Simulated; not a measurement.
Density of states of TaSe2 (P-3m1, a = 3.440 Å, b = 3.440 Å, c = 6.146 Å, α = 90.00°, β = 90.00°, γ = 120.00°), in states per eV and primitive cell, averaged over bins of 0.4 eV. The calculation used an electronic-structure code, DFT PBE+D3(BJ), scalar-relativistic, plane waves, PAW.

Plane waves to 420 eV, a k mesh through Γ of 15×15×8 on the computed 3-atom cell and Gaussian smearing (0.10 eV); no spin polarisation.

The cell is relaxed at this level. The states (both spins) are summed by tetrahedra on a 23×23×12 mesh at the self-consistent density. Energies are bin centres; the table starts no lower than −8 eV and ends at 6 eV, or lower where the solved bands end.

It is a metal at this level.

| E − E_F (eV) | total | Ta 5d | Se 4p | Ta 6s | Se 4s |
| --- | --- | --- | --- | --- | --- |
| -6.75 | 0.12 | 0.02 | 0.07 | 0.01 | 0.01 |
| -6.35 | 1.03 | 0.23 | 0.64 | 0.12 | 0.03 |
| -5.95 | 1.43 | 0.29 | 0.90 | 0.16 | 0.05 |
| -5.55 | 1.86 | 0.37 | 1.23 | 0.17 | 0.08 |
| -5.15 | 2.98 | 0.55 | 2.22 | 0.09 | 0.07 |
| -4.75 | 1.55 | 0.29 | 1.09 | 0.07 | 0.07 |
| -4.35 | 1.39 | 0.34 | 0.92 | 0.05 | 0.04 |
| -3.95 | 2.91 | 0.81 | 1.90 | 0.05 | 0.09 |
| -3.55 | 3.90 | 1.17 | 2.52 | 0.03 | 0.11 |
| -3.15 | 3.41 | 1.17 | 2.10 | 0.02 | 0.07 |
| -2.75 | 2.95 | 0.77 | 2.04 | 0.02 | 0.06 |
| -2.35 | 2.29 | 0.46 | 1.71 | 0.02 | 0.06 |
| -1.95 | 1.75 | 0.34 | 1.32 | 0.01 | 0.04 |
| -1.55 | 1.38 | 0.32 | 1.01 | 0.01 | 0.02 |
| -1.15 | 0.77 | 0.24 | 0.50 | 0.00 | 0.01 |
| -0.75 | 0.99 | 0.50 | 0.44 | 0.01 | 0.02 |
| -0.35 | 1.22 | 0.74 | 0.43 | 0.01 | 0.02 |
| 0.05 | 1.50 | 1.02 | 0.42 | 0.01 | 0.02 |
| 0.45 | 1.20 | 0.84 | 0.32 | 0.01 | 0.01 |
| 0.85 | 1.46 | 0.89 | 0.51 | 0.02 | 0.01 |
| 1.25 | 1.81 | 1.14 | 0.58 | 0.02 | 0.02 |
| 1.65 | 1.76 | 1.22 | 0.47 | 0.02 | 0.01 |
| 2.05 | 1.95 | 1.51 | 0.35 | 0.03 | 0.01 |
| 2.45 | 2.04 | 1.65 | 0.25 | 0.09 | 0.01 |
| 2.85 | 1.38 | 1.13 | 0.12 | 0.09 | 0.00 |
| 3.25 | 2.07 | 1.14 | 0.65 | 0.03 | 0.08 |
| 3.65 | 2.94 | 1.40 | 1.02 | 0.13 | 0.07 |
| 4.05 | 2.17 | 0.94 | 0.75 | 0.12 | 0.05 |
| 4.45 | 1.38 | 0.55 | 0.42 | 0.09 | 0.05 |
| 4.85 | 1.25 | 0.40 | 0.32 | 0.17 | 0.07 |
| 5.25 | 1.23 | 0.30 | 0.28 | 0.20 | 0.07 |

The columns after the total are the main Löwdin projections on the occupied valence shells of the potentials; 1 other is left out. The rest of the total lies in those, in shells that are empty in the free atom, which aren't projected, and between the atoms.

Spin-orbit coupling is left out, which matters for the bands of heavy elements. Spin polarisation was left out, and a magnetic state may lie lower.

Cost: 1 run of about 1.5 core-minutes, on Arm Neoverse V1 (shared hosts).